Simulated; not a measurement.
# SiC (Moissanite 3C) (F-43m) in the unnamed code: further runs

Runs on SiC (Moissanite 3C). Level: wPBEh. Tasks: band structure, single point, equation of state.

Everything below comes from runs of the unnamed code. Logs are shortened: lines on timing, memory, paths and dates and some standing lists are left out, and cuts for length are marked.

**Experimental background.**

From “Insight into the structural, elastic and electronic properties of a new orthorhombic 6O-SiC polytype”, 2020, pmc:7200658, for a bulk crystal of SiC: band gap 2.4 eV (indirect).

The runs below are set against these values where they give the same quantity.

## (1) Starting point

The structure is cubic, space group F-43m (No. 216). The conventional cell has a = 4.358 Å, b = 4.358 Å, c = 4.358 Å, α = 90.00°, β = 90.00°, γ = 90.00°. Around Si (site symmetry -43m) lie 4 C at 1.89 Å. Around C (site symmetry -43m) lie 4 Si at 1.89 Å.

## (2) Band structure, wPBEh

input.yaml

```yaml
crystal:
  lattice:
    - [0.0, 2.179, 2.179]
    - [2.179, 0.0, 2.179]
    - [2.179, 2.179, 0.0]
  atoms:
    - { symbol: Si, position: [0.0, 0.0, 0.0] }
    - { symbol: C, position: [0.75, 0.75, 0.75] }
hamiltonian:
  xc: wpbeh
  pseudopotentials: { kind: paw }
kpoints:
  mp_grid: { grid: [6, 6, 6] }
  band_path:
    path:
      - [[0.0, 0.0, 0.0], [0.5, 0.0, 0.5], [0.5, 0.25, 0.75], [0.375, 0.375, 0.75], [0.0, 0.0, 0.0], [0.5, 0.5, 0.5], [0.625, 0.25, 0.625], [0.5, 0.25, 0.75], [0.5, 0.5, 0.5], [0.375, 0.375, 0.75]]
      - [[0.625, 0.25, 0.625], [0.5, 0.0, 0.5]]
    npoints: 4
scf:
  occupations: { method: fermi_dirac, width: 0.05 }
  n_extra_bands: 6
output:
  forces: true
  stress: true
  eigenvalues: true
  fatbands: false
```

Potentials or basis: unnamed-code PAW.

The run is started by

```console
> dft run input.yaml --threads 2 --pin off --max-ram 5632MiB --backend cpu --events-out ev --progress --plain --runs-dir out
```

What it wrote:

```text
Warning: output.stress: scf.convergence.dr2_threshold = 1e-7 eV (the SCF's general default) is looser than the 2e-10 eV advised for a printed stress (1e-10 eV for each atom of the cell: 2). What an SCF threshold leaves in a stress goes as its square root, and in the free energy as the threshold itself, and one threshold admits the most on a small cell: of the crystals measured, under no hybrid functional and no lock of the moments, on runs that ended without the residual-converged pass, on stresses that held no estimate of that error, the worst erred by over 100 MPa in a component at 1e-7 eV an atom and by under 5 at 1e-10. Set scf.convergence.dr2_threshold to 2e-10 eV or tighter. The threshold is an SCF's pass mark: one that does not reach it within its budget of iterations ends unconverged, or closes short of it on a stop that the run arms, and scf.convergence.dr2_threshold's page says what that costs each kind of run
Warning: output.stress: scf.exx.energy_threshold = 1e-6 eV is looser than the 2e-8 eV advised for a stress under a hybrid functional (1e-8 eV for each atom of the cell: 2). Every SCF of the exchange loop can meet its threshold on dr2 while the loop round them stops early: no threshold on dr2 bounds what that leaves in the stress. Set scf.exx.energy_threshold to 2e-8 eV or tighter. The threshold is the loop's pass mark: a loop that does not reach it within its budget of cycles ends unconverged, and scf.exx.energy_threshold's page has the law
Warning: RAYON_NUM_THREADS=2 ignored (pool sized by the plan → 2); use --threads N
scf.n_extra_bands = 6 over 4 filled bands (N_el = 8.0): the run solves 10 bands
Engine: dft, x86_64-unknown-linux-gnu
Pseudopotentials: kind: paw
Pseudopotential: Si, paw, valence charge 4, recommended cutoff 420 eV (normal), Si.paw
Pseudopotential: C, paw, valence charge 4, recommended cutoff 420 eV (normal), C.paw
Functional definition: wPBEh
  parameter a = 0.25
  parameter omega = 0.11/bohr
  exchange = wpbe_x - a*pbe_x_sr(omega) + a*exact_x_sr(omega)
  correlation = pbe_c
Crystal: 2 atoms, lattice volume = 20.692 Å³
Basis set: ecut = 420 eV, 411 PW (Γ), exchange–correlation on 48×48×48 points (8 copies of the dense FFT grid, shifted against one another)
Bands: 10, of which v1, the nominal top of the filled ones, is band 4 counted from 1 (3 counted from 0)
Symmetry: 24 space group operations
Space group: F-43m (ITA 216), of the structure as read, at distance tolerance 2.7e-5 Å
k-points: 16 of 216 (time reversal used)
Non-local potential: Si, projectors of the file, l = 0: 2, l = 1: 2, l = 2: 2
Non-local potential: C, projectors of the file, l = 0: 2, l = 1: 2, l = 2: 1
PAW form: soft (Blöchl's): semilocal exchange-correlation on the pseudo side does not see the compensation charge
PAW frozen core: Si, regenerated for the run's functional, and the local potential with it (the file was generated under x = pbe(κ = 0.804, μ = 0.2195149727645171), c = pbe(β = 0.06672455060314922))
PAW frozen core: C, regenerated for the run's functional, and the local potential with it (the file was generated under x = pbe(κ = 0.804, μ = 0.2195149727645171), c = pbe(β = 0.06672455060314922))
PAW one-centre angular grid: Si, 110 points (default); XC on 64 Gauss nodes
PAW one-centre angular grid: C, 110 points (default); XC on 64 Gauss nodes
Initial density: superposition of atomic densities (neutral atoms: chi_scale 0, normalization atom), corrected by the library's trained network
Initial wavefunctions: pseudopotential atomic-orbital guess
Functional: x = wpbeh, c = pbe(β = 0.06672455060314922), warm-up for x = wpbeh + 0.25 (exact − pbe) at short range (hse, ω = 0.20786987370883472 Å⁻¹), c = pbe(β = 0.06672455060314922); HSE06 as its authors and Libxc compose it (pw.x's `hse`: `xc: hse06`)
SCF iter   1: F=—  HF=-887.841058 eV  |F-HF|=—  |Δ(HF+E_count)|=         —  Δρ=1.66e-3  dr2=4.86e-4  ethr=1.77e-3  ⟨swp⟩=7.0  Hψ=779  notcnv=0
preconditioner: auto → none  [insulator: Δε(μ)=1.436 eV  Ē_g=16.279 eV  σ=0.050 eV  W_gap=1.00  n_scr=0 (ndim 8)  ℏωp=23.1 eV  f_vac=0.000  D(μ)=0.00/eV (n_scr^D=0)]
SCF iter   2: F=-887.841157 eV  HF=-887.841117 eV  |F-HF|=4.07e-5  |Δ(HF+E_count)|=   5.83e-5  Δρ=7.26e-4  dr2=7.73e-5  ethr=6.07e-6  ⟨swp⟩=2.9  Hψ=268  notcnv=0  defer=10
SCF 1 stopped early in 2 iterations: F = -887.841157 eV  dr2 = 7.73e-5
Initial density: handed on by an earlier stage of this run
Initial wavefunctions: those handed on with the density
Functional: x = wpbeh + 0.25 (exact − pbe) at short range (hse, ω = 0.20786987370883472 Å⁻¹), c = pbe(β = 0.06672455060314922); HSE06 as its authors and Libxc compose it (pw.x's `hse`: `xc: hse06`)
Exchange kernel: α = 0.2500, screened, ω = 0.2079 Å⁻¹, Wigner–Seitz truncation, v(0) = 1040.6778 eV·Å³, q-mesh 6×6×6, nearest image of the exchange supercell L = 18.49 Å, pair-density grid 12×12×12, without the augmentation charges, whose exchange is taken in its separable form by FFT convolution over the k-point mesh (sized by the pseudopotential files, 18×18×18 at the most), smooth part of the exact exchange by density-matrix convolution
Frozen-core exchange: fock
SCF iter   1: F=—  HF=-888.477306 eV  |F-HF|=—  |Δ(HF+E_count)|=         —  Δρ=5.48e-3  dr2=3.52e-3  ethr=9.66e-6  ⟨swp⟩=5.8  Hψ=716  notcnv=0
preconditioner: auto → none  [insulator: Δε(μ)=2.284 eV  Ē_g=18.335 eV  σ=0.050 eV  W_gap=1.00  n_scr=0 (ndim 8)  ℏωp=23.1 eV  f_vac=0.000  D(μ)=0.00/eV (n_scr^D=0)]
SCF iter   2: F=—  HF=-888.476149 eV  |F-HF|=—  |Δ(HF+E_count)|=   1.16e-3  Δρ=2.58e-3  dr2=8.48e-4  ethr=9.66e-6  ⟨swp⟩=2.0  Hψ=224  notcnv=0
SCF iter   3: F=—  HF=-888.478082 eV  |F-HF|=—  |Δ(HF+E_count)|=   1.93e-3  Δρ=6.08e-4  dr2=8.96e-5  ethr=8.02e-6  ⟨swp⟩=2.1  Hψ=228  notcnv=0
SCF iter   4: F=—  HF=-888.478063 eV  |F-HF|=—  |Δ(HF+E_count)|=   1.88e-5  Δρ=2.39e-4  dr2=1.45e-5  ethr=1.01e-6  ⟨swp⟩=3.0  Hψ=274  notcnv=0
iter 5 solved again at ethr=1.16e-8 eV; its pass at ethr=1.61e-7 eV (dr2=9.31e-7 eV) is discarded
SCF iter   5: F=-888.478073 eV  HF=-888.478074 eV  |F-HF|=9.77e-7  |Δ(HF+E_count)|=   1.06e-5  Δρ=8.88e-5  dr2=1.19e-6  ethr=1.16e-8  ⟨swp⟩=2.8  Hψ=577  notcnv=0
SCF 2 stopped early in 5 iterations: F = -888.478073 eV  dr2 = 1.19e-6
hybrid outer 1: dexx = +2.420e-3 eV, tail = 4.51e-6 eV
Exchange kernel: α = 0.2500, screened, ω = 0.2079 Å⁻¹, Wigner–Seitz truncation, v(0) = 1040.6778 eV·Å³, q-mesh 6×6×6, nearest image of the exchange supercell L = 18.49 Å, pair-density grid 12×12×12, without the augmentation charges, whose exchange is taken in its separable form by FFT convolution over the k-point mesh (sized by the pseudopotential files, 18×18×18 at the most), smooth part of the exact exchange by density-matrix convolution
Frozen-core exchange: fock
SCF iter   1: F=—  HF=-888.478064 eV  |F-HF|=—  |Δ(HF+E_count)|=         —  Δρ=3.03e-5  dr2=1.50e-7  ethr=2.82e-7  ⟨swp⟩=4.2  Hψ=418  notcnv=0
preconditioner: auto → none  [insulator: Δε(μ)=2.317 eV  Ē_g=18.338 eV  σ=0.050 eV  W_gap=1.00  n_scr=0 (ndim 8)  ℏωp=23.1 eV  f_vac=0.000  D(μ)=0.00/eV (n_scr^D=0)]
SCF iter   2: F=—  HF=-888.478064 eV  |F-HF|=—  |Δ(HF+E_count)|=   1.83e-8  Δρ=9.96e-6  dr2=1.72e-8  ethr=1.76e-9  ⟨swp⟩=2.8  Hψ=239  notcnv=0
SCF iter   3: F=-888.478064 eV  HF=-888.478064 eV  |F-HF|=2.25e-9  |Δ(HF+E_count)|=   3.56e-8  Δρ=4.42e-6  dr2=3.75e-9  ethr=1.24e-10  ⟨swp⟩=3.4  Hψ=316  notcnv=0  defer=1
SCF 3 converged in 3 iterations: F = -888.478064 eV  dr2 = 3.75e-9
  Residual-converged pass: ⟨swp⟩=2.9  Hψ=246  notcnv=0  max |occ|·‖R‖ = 2.0e-6 eV (tolerance 2.4e-6 eV)  dr2=3.79e-9  dr2_onsite=1.11e-10  max |Δocc| = 1.1e-20
hybrid outer 2: dexx = +4.773e-8 eV, tail = 8.17e-9 eV, Δε = 9.78e-4 eV (about 5.80e-5 eV left of the loop's levels)
NSCF: frozen V_eff on 42 k-points
hybrid SCF converged: 2 outer / 8 inner (+2 warm-up), last move |dexx| = 4.77e-8 eV, tail = 8.17e-9 eV
Stability not checked: this state was not tested for a lower state beside it, because the functional holds exact exchange (a hybrid, or Hartree-Fock), whose exchange loop this test does not read (fock_operator; see scf.lower_state_search)
Free energy (F): -888.478064 eV
Frozen-core exchange: fock
Harris-Foulkes:  -888.478064 eV  (|F-HF|=2.25e-9)
Internal energy: -888.478064 eV  (E = F + TS)
E sigma→0 (E₀):  -888.478064 eV
Fermi energy:    10.049561 eV
--- Per-component energies (eV) ---
  E_band       = 19.411025
  E_kinetic    = 135.984102
  E_local      = -103.932227  (includes V_loc(G=0)·N_el)
  E_nonlocal   = 50.818452
  E_hartree    = 32.365952
  E_xc         = -85.688039
  E_vxc        = -88.141116  (∫ρ·V_xc dr)
  E_exx        = -15.221421  (= α·E_x^exact, valence–valence)
  E_paw        = -617.959614  (= ΣΔE_a)
  E_vpaw       = -9.606929  (= ΣTr[D̂ρ^β])
  E_aug_tail   = 0.000011  (compensation charges beyond the density's cutoff)
  E_ewald      = -284.783780
  E_core_change = -0.061501  (= ΣΔE_core)
  E_smearing   = -0.000000  (= −TS)
  E_closure    = 0.000000  (closes the sum)
  Σ components = -888.478064   (vs F -888.478064, Δ=-1.14e-13)
--- Forces (eV/Å), atoms counted from 1 ---
  atom   1  Si    -0.00000000     0.00000000     0.00000000
  atom   2  C      0.00000000    -0.00000000     0.00000000
  max |Σ_I F_I| component: 1.11e-16 eV/Å
--- Stress (GPa, compression-positive) ---
       -0.912516      -0.000000      -0.000000
        0.000000      -0.912516       0.000000
       -0.000000       0.000000      -0.912516
  P = ⅓ Tr σ = -0.9125 GPa (-9.125 kbar)
--- Band table (eV; the first three rows and the last of 16) ---
  k-point 0: bands = ["-8.0546", "8.8908", "8.8908", "8.8908", "16.4741", "17.4959", "17.4959", "17.4959", "24.9366", "24.9366"]
  k-point 1: bands = ["-7.4698", "6.3249", "8.5342", "8.5342", "16.5214", "18.0609", "18.0609", "18.6978", "23.3348", "23.3348"]
  k-point 2: bands = ["-5.8179", "2.1440", "7.9686", "7.9686", "15.8136", "17.8527", "17.8527", "20.4029", "24.7634", "24.7634"]
  k-point 15: bands = ["-2.4790", "0.9248", "4.0033", "4.2003", "13.9749", "17.2409", "21.3248", "22.7552", "24.9789", "28.4225"]
```

It took 49 s on 2 threads of AMD EPYC 7B13 (Zen 3), shared host; peak memory 0.65 GiB.

What came out:

```
Free energy             : -888.4781 eV
Pressure                : -0.9 GPa
Band gap on the k mesh  : 2.32 eV, indirect (least direct gap 5.80 eV)
Band gap along the path : 2.32 eV, indirect (least direct gap 5.80 eV)
```

Levels at the corners of the path, in eV from the valence-band top:
```tsv
point	band 1	band 2	band 3	band 4	band 5	band 6	band 7	band 8
Γ	-16.95	0.00	0.00	0.00	7.58	8.61	8.61	8.61
X	-11.54	-8.52	-3.48	-3.48	2.32	5.41	15.93	15.93
W	-11.31	-7.68	-5.41	-5.01	6.39	10.94	11.02	11.09
K	-11.55	-7.95	-5.98	-2.83	4.16	9.10	13.53	14.20
Γ	-16.95	0.00	0.00	0.00	7.58	8.61	8.61	8.61
L	-13.11	-9.31	-1.15	-1.15	6.66	8.51	8.51	11.62
U	-11.55	-7.95	-5.98	-2.83	4.16	9.10	13.53	14.20
W	-11.31	-7.68	-5.41	-5.01	6.39	10.94	11.02	11.09
L	-13.11	-9.31	-1.15	-1.15	6.66	8.51	8.51	11.62
K	-11.55	-7.95	-5.98	-2.83	4.16	9.10	13.53	14.20
U	-11.55	-7.95	-5.98	-2.83	4.16	9.10	13.53	14.20
X	-11.54	-8.52	-3.48	-3.48	2.32	5.41	15.93	15.93
```

Caveat: the PAW data sets come from PBE, with cores solved anew for the run's functional, which leaves a small shift of forces and pressure; the thresholds are loose for stress.

(Part 1 of 2 ends here.)
